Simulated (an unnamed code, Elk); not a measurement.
Where the states of ZrIr lie

```
Zr Ir
1.0
     3.31800    0.00000    0.00000
     0.00000    3.31800    0.00000
     0.00000    0.00000    3.31800
Zr Ir
1 1
Direct
  0.50000 0.50000 0.50000
  0.00000 0.00000 0.00000
```

The cell is COD entry 1523583, as deposited and not checked against the literature; nothing was relaxed.

Spin polarisation is left out, and whether a magnetic state lies lower isn't shown here.

Spin–orbit coupling is left out, though it moves levels of the heavy atoms by tenths of an eV or more.

Method: DFT, PBE, all-electron APW+lo, Dirac cores, scalar-relativistic bands in Elk 11.2.3 with local patches.

Settings: a Γ-centred 9×9×9 k mesh, Fermi–Dirac smearing of 0.0816 eV, R·Kmax = 8 on the mean sphere radius, lmax = 10, no spin polarisation; the unnamed code's LAPW agrees with Elk's plain run of this crystal in finding no gap (where the two part, Elk's levels and gaps are left out).

States per eV and cell, averaged over 0.6 eV, from -5.5 to 3.5 eV, with energies (bin centres) from the Fermi level; empty bins are left out. The partial columns, the largest 5 alone, are parts inside the muffin-tin spheres by angular momentum, or the part between the spheres (interstitial), summed over atoms of an element.

```
E (eV)  total  Ir d  Zr d  interstitial  Ir p  Ir s
  -5.3   1.43  0.30  0.14          0.57  0.02  0.32
  -4.8   1.98  0.84  0.23          0.66  0.03  0.14
  -4.2   2.75  1.41  0.27          0.84  0.07  0.04
  -3.6   3.77  2.31  0.40          0.88  0.07  0.02
  -3.0   3.33  2.18  0.33          0.66  0.05  0.03
  -2.4   3.64  2.35  0.29          0.74  0.11  0.06
  -1.9   1.93  1.01  0.18          0.50  0.13  0.03
  -1.3   0.64  0.27  0.06          0.19  0.06  0.03
  -0.7   0.37  0.15  0.09          0.10  0.01  0.02
  -0.1   1.86  0.90  0.39          0.38  0.08  0.07
   0.5   2.47  0.85  0.76          0.59  0.14  0.06
   1.0   2.94  0.74  1.20          0.73  0.16  0.02
   1.6   2.39  0.49  1.13          0.58  0.11  0.01
   2.2   1.32  0.20  0.73          0.30  0.05  0.00
   2.8   0.93  0.15  0.53          0.19  0.03  0.00
   3.3   1.78  0.27  1.11          0.30  0.04  0.02
```

Q: Which of the resolved shells contributes most within 0.3 eV of the Fermi level?

A: Ir d, with 45 % of all states there; Zr d follows with 22 %.

Q: Where is the centre of the filled Ir d states between -15 eV and the top of the filled states?

A: -3.06 eV from the Fermi level.

Wall-clock with 2 atoms in the input: unnamed code, 41 s, on one thread (processor not recorded). The unnamed code was a development build.
